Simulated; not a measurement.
**Magnetic orders of BaOsO3**

Method: DFT PBE, scalar-relativistic, plane waves, PAW.

```
Ba Os O
1.0
     4.06423    0.00000    0.00000
     0.00000    4.06423    0.00000
     0.00000    0.00000    4.06423
Ba Os O
1 1 3
Direct
  0.00000 0.00000 0.00000
  0.50000 0.50000 0.50000
  0.00000 0.50000 0.50000
  0.50000 0.00000 0.50000
  0.50000 0.50000 0.00000
```

* plane-wave cutoff: 420 eV
* Γ-centred k-mesh: 10×10×10
* occupation rule: Gaussian smearing, 0.1 eV
* list of starting moments (μB, in atom order): 0 2.5 0 0 0
* check for lower electronic states after the SCF: off

All runs keep this geometry, which isn't relaxed for the lowest state (largest force there 0.000 eV/Å, pressure -2.8 GPa) and needn't be a stable compound; relaxing each order can shift differences of a few meV. A propagation vector, in units of the reciprocal vectors, doubles the cell, which takes an equally dense mesh. Spin–orbit coupling is left out, which for heavy magnetic ions can matter as much as these differences. Site moments are spin moments in atom-centred spheres that scale with the neighbour distance. The states are those that the runs reached from these starts; a lower one can exist.

Q: Starts tried: no spin; large parallel starting moments; antiferromagnetic, doubled cell, propagation vector (0, 0, 1/2); antiferromagnetic, doubled cell, propagation vector (0, 1/2, 1/2); antiferromagnetic, doubled cell, propagation vector (1/2, 1/2, 1/2). Which state comes out lowest, and what are the moments?

A: The lowest state is ferromagnetic, reached from the start “large parallel starting moments”, with site moments (μB) Os +0.48, O +0.10 (×3). The next state lies only 2.38 meV/atom higher, which mesh, smearing and relaxation can turn, so the order isn't settled.

| start | ends | energy above lowest (meV/atom) | site moments (μB) | gap on mesh (eV) | P (GPa) |
| --- | --- | --- | --- | --- | --- |
| no spin | non-magnetic | 2.61 | none over 0.05 | metal | -3.3 |
| large parallel starting moments | ferromagnetic | 0.00 | Os +0.48, O +0.10 (×3) | metal | -2.8 |
| antiferromagnetic, doubled cell, propagation vector (0, 0, 1/2) | antiferromagnetic | 2.38 | Os +0.16, Os -0.16 | metal | -3.2 |
| antiferromagnetic, doubled cell, propagation vector (0, 1/2, 1/2) | non-magnetic | 2.61 | none over 0.05 | metal | -3.3 |
| antiferromagnetic, doubled cell, propagation vector (1/2, 1/2, 1/2) | non-magnetic | 2.61 | none over 0.05 | metal | -3.3 |

Symmetry holds off the tilts and polar distortions that many cubic perovskites undergo.

Cost: 5 runs of about 3 core-minutes in all, on Intel Xeon (Ice Lake) (shared hosts).